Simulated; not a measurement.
FeSb2: the effect of fixed moment

The system is FeSb2.

```
Sb Fe
1.0
     5.82300    0.00000    0.00000
     0.00000    6.52300    0.00000
     0.00000    0.00000    3.19400
Sb Fe
4 2
Direct
  0.31180 0.14370 0.50000
  0.68820 0.85630 0.50000
  0.81180 0.35630 0.00000
  0.18820 0.64370 0.00000
  0.50000 0.50000 0.50000
  0.00000 0.00000 0.00000
```

Alike in all runs:

- Program: an electronic-structure code
- Task: single point
- Functional: PBEsol
- Potentials or basis: built-in PAW
- Cutoff: 420 eV (not typed: the program's choice for these potentials)
- k mesh: 4 × 4 × 7
- Occupations: fermi-dirac, width 0.05 eV

| fixed moment | spin | starting moments | energy over the lowest run (meV/atom) | pressure (GPa) | largest force (eV/Å) |
| --- | --- | --- | --- | --- | --- |
| 0 | collinear spin, program default start | - | 0.0 | -4.9 | 0.32 |
| 1.5 | collinear spin, ferromagnetic start | [0.0, 0.0, 0.0, 0.0, 0.75, 0.75] μB | 8.4 | -3.5 | 0.43 |
| 3 | collinear spin, ferromagnetic start | [0.0, 0.0, 0.0, 0.0, 1.5, 1.5] μB | 48.8 | -0.6 | 0.45 |
| 4.5 | collinear spin, ferromagnetic start | [0.0, 0.0, 0.0, 0.0, 2.25, 2.25] μB | 152.1 | 3.1 | 0.40 |
| 6 | collinear spin, ferromagnetic start | [0.0, 0.0, 0.0, 0.0, 3.0, 3.0] μB | 307.0 | 7.3 | 0.21 |
| 7.5 | collinear spin, ferromagnetic start | [0.0, 0.0, 0.0, 0.0, 3.75, 3.75] μB | ? | ? | ? |
| 9 | collinear spin, ferromagnetic start | [0.0, 0.0, 0.0, 0.0, 4.5, 4.5] μB | 804.3 | 15.2 | 0.40 |
| 12 | collinear spin, ferromagnetic start | [0.0, 0.0, 0.0, 0.0, 6.0, 6.0] μB | 1652.5 | 24.7 | 0.45 |

What does the run with fixed moment 7.5 give?

Energy over the lowest run 517.0 meV/atom; pressure 11.2 GPa; largest force 0.12 eV/Å.

Worked out: A parabola through the other rows of the energy over the lowest run, of slope 178 meV/atom per unit of fixed moment there, gives 542.3 meV/atom, against the run's 517.0. A parabola through the other rows of the pressure, of slope 2.77 GPa per unit of fixed moment there, gives 10.7 GPa, against the run's 11.2. The largest force follows no smooth curve through the other rows.

Caveats: the total moment is fixed, so each spin has its own Fermi level; the PAW data sets come from PBE, with cores solved anew for the run's functional, which leaves a small shift of forces and pressure; the thresholds are loose for stress.

Run times: 8 timed runs behind this (PBEsol single point; inputs of 6 atoms) took 12 to 34 s of wall time each (median 25 s), on 2 threads of Arm Neoverse V1. Launch command: `dft run input.yaml --threads 2 --pin off --max-ram 5632MiB --backend cpu --events-out ev --progress --plain --runs-dir out`. The hosts were shared, and the program was a development build.
